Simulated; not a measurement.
# P3Ir: the band gap up the ladder of functionals

The task here is to estimate one member of a computed series from the others.

Code: an electronic-structure code. PAW datasets, plane waves. (Simulation; spin polarisation is off.)

## The structure to begin with

The cell was relaxed beforehand with r2SCAN.

Space group Im-3 (No. 204), cubic; conventional cell a = 8.043 Å, 16.26 Å³ an atom. Near P stand 2 P at 2.24–2.35 Å and 2 Ir at 2.35 Å; near Ir stand 6 P at 2.35 Å.

The structure in full:

```
P Ir
1.0
    -4.02162    4.02162    4.02162
     4.02162   -4.02162    4.02162
     4.02162    4.02162   -4.02162
P Ir
12 4
Cartesian
  5.1944 0.0000 1.1200
  2.8488 0.0000 1.1200
  1.1728 4.0216 2.9016
  1.1200 2.8488 0.0000
  -1.1728 4.0216 2.9016
  1.1200 5.1944 0.0000
  4.0216 2.9016 1.1728
  2.9016 1.1728 4.0216
  0.0000 1.1200 2.8488
  2.9016 -1.1728 4.0216
  4.0216 2.9016 -1.1728
  0.0000 1.1200 5.1944
  -2.0108 2.0108 2.0108
  2.0108 2.0108 2.0108
  2.0108 -2.0108 2.0108
  2.0108 2.0108 -2.0108
```

Set-up of the first run:

Contents of input.yaml:

```yaml
crystal:
  lattice:
    - [-4.0216226746, 4.0216226746, 4.0216226746]
    - [4.0216226746, -4.0216226746, 4.0216226746]
    - [4.0216226746, 4.0216226746, -4.0216226746]
  atoms:
    - { symbol: P, position: [0.1392483749, 0.7850568361, 0.6458084612] }
    - { symbol: P, position: [0.1392483749, 0.4934399138, 0.3541915388] }
    - { symbol: P, position: [0.8607516251, 0.5065600862, 0.6458084612] }
    - { symbol: P, position: [0.3541915388, 0.1392483749, 0.4934399138] }
    - { symbol: P, position: [0.8607516251, 0.2149431639, 0.3541915388] }
    - { symbol: P, position: [0.6458084612, 0.1392483749, 0.7850568361] }
    - { symbol: P, position: [0.5065600862, 0.6458084612, 0.8607516251] }
    - { symbol: P, position: [0.6458084612, 0.8607516251, 0.5065600862] }
    - { symbol: P, position: [0.4934399138, 0.3541915388, 0.1392483749] }
    - { symbol: P, position: [0.3541915388, 0.8607516251, 0.2149431639] }
    - { symbol: P, position: [0.2149431639, 0.3541915388, 0.8607516251] }
    - { symbol: P, position: [0.7850568361, 0.6458084612, 0.1392483749] }
    - { symbol: Ir, position: [0.5, 0.0, 0.0] }
    - { symbol: Ir, position: [0.5, 0.5, 0.5] }
    - { symbol: Ir, position: [0.0, 0.5, 0.0] }
    - { symbol: Ir, position: [0.0, 0.0, 0.5] }
kpoints:
  mp_grid: { grid: [4, 4, 4] }
  band_path:
    path:
      - [[0.0, 0.0, 0.0], [0.5, -0.5, 0.5], [1.68168924154e-17, -1.68168924154e-17, 0.5], [0.0, 0.0, 0.0], [0.25, 0.25, 0.25], [0.5, -0.5, 0.5]]
      - [[0.25, 0.25, 0.25], [1.68168924154e-17, -1.68168924154e-17, 0.5]]
    npoints: 10
hamiltonian:
  xc: pbe
scf:
  occupations: { method: fermi_dirac, width: 0.02 }
  n_extra_bands: 8
output:
  forces: true
  stress: true
  eigenvalues: true
```

Among the steps run: PBE bands along the symmetry lines; r2SCAN at the same geometry; HSE06; PBE+SOC at the same geometry.

One table of the session follows, with a row left open; its other results are not shown here.

| level | gap (eV) |
| --- | --- |
| PBE | 0.12 |
| r2SCAN | ? |
| HSE06 | 0.72 |
| PBE+SOC | 0.18 |

**Question.** Estimate the row for r2SCAN.

The run gave: gap (eV): 0.30. In the column «gap (eV)» it lies between PBE+SOC (0.18) and HSE06 (0.72).

In words: PBE gives the least gap, 0.12 eV, and HSE06 the largest, 0.72 eV. Against HSE06, PBE is short by 0.60 eV, at 17 % of it, and r2SCAN 42 %.

Limits of these values: Warnings in the runs' records: stress scf threshold loose, stress exchange threshold loose.

Cost: 4 timed runs behind this (inputs of 16 atoms) took 17 s to 2.7 min of wall time each, on one NVIDIA H100 GPU, with 2 threads of AMD EPYC 7R13 (Zen 3). Of these: r2SCAN single point, 17 s; PBE band structure, 25 s; HSE06 single point, 2.7 min. This isn't a like-for-like benchmark. The hosts were shared, so the times are rough. The program was a development build.
